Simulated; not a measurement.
Computed with DFT PBE+D3(BJ), scalar-relativistic, plane waves, PAW. All cells share a 420 eV cutoff and Γ-centred k meshes spaced at most about 0.3 Å⁻¹ (2π included). No spin polarisation.

These are static total energies at zero pressure.

Two forms of AlP were relaxed alike.

A.

```
CELL_PARAMETERS angstrom
3.84785 0.00000 0.00000
-1.92393 3.33234 0.00000
0.00000 0.00000 6.32097
ATOMIC_POSITIONS crystal
Al 0.33333 0.66667 0.00019
Al 0.66667 0.33333 0.50019
P 0.33333 0.66667 0.37481
P 0.66667 0.33333 0.87481
```

B.

```
CELL_PARAMETERS angstrom
0.00000 2.72599 2.72599
2.72599 0.00000 2.72599
2.72599 2.72599 0.00000
ATOMIC_POSITIONS crystal
Al 0.00000 0.00000 0.00000
P 0.25000 0.25000 0.25000
```

Task: Which is lower in energy, and by how much?

Result: B is lower, by 4 meV/atom. A has the wurtzite type, space group P6_3mc (No. 186), 20.3 Å³/atom and a gap of 1.94 eV on its mesh; B has the zinc blende type, space group F-43m (No. 216), 20.3 Å³/atom and a gap of 1.57 eV. Counting P atoms around Al (those within 1.25 times the shortest such distance or 1.15 times the sum of covalent radii, 1.27 where that leaves under three), A and B both have Al 4. Origin: A, reached from a Materials Project cell; B, reached from a cell as deposited in COD, among other starts.

Kohn–Sham gaps at this level usually fall short of measured ones.
